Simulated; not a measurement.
## TiMo: the effect of functional

Crystal: TiMo.

```
CELL_PARAMETERS angstrom
1.60413 -2.37606 0.00000
1.60413 2.37606 0.00000
0.00000 0.00000 4.27887
ATOMIC_POSITIONS crystal
Mo 0.00000 0.00000 0.00000
Ti 0.50000 0.50000 0.50000
```

The cell comes from a database or a generator and needn't be the stable form of this composition.

The cell isn't the ideal one: volume scaled by 1.02.

Alike in all runs:

```yaml
Program: an electronic-structure code
Task: single point
Potentials_or_basis: all-electron LAPW, scalar-relativistic
Basis_error_allowed: 0.001 eV/atom
k_mesh: 10 × 10 × 6
Occupations: fermi-dirac, width 0.05 eV
Spin: no spin polarisation
```

Question: One run gave: pressure -14.3 GPa. Which functional did it use?
A. LDA
B. PBEsol
C. r2SCAN

Answer: A.

| functional | cutoff | pressure (GPa) |
| --- | --- | --- |
| LDA | 258 eV (chosen from the basis error) | -14.3 |
| PBEsol | 259 eV (chosen from the basis error) | -9.7 |
| r2SCAN | 259 eV (chosen from the basis error) | -5.3 |

Wall times with 2 atoms in the input: LDA single point, 19 s; PBEsol single point, 19 s; r2SCAN single point, 21 s. They ran on one thread of Intel Xeon Platinum 8488C (Sapphire Rapids). The times give a sense of scale, and aren't a controlled comparison. The hosts were shared, and the program was a development build.
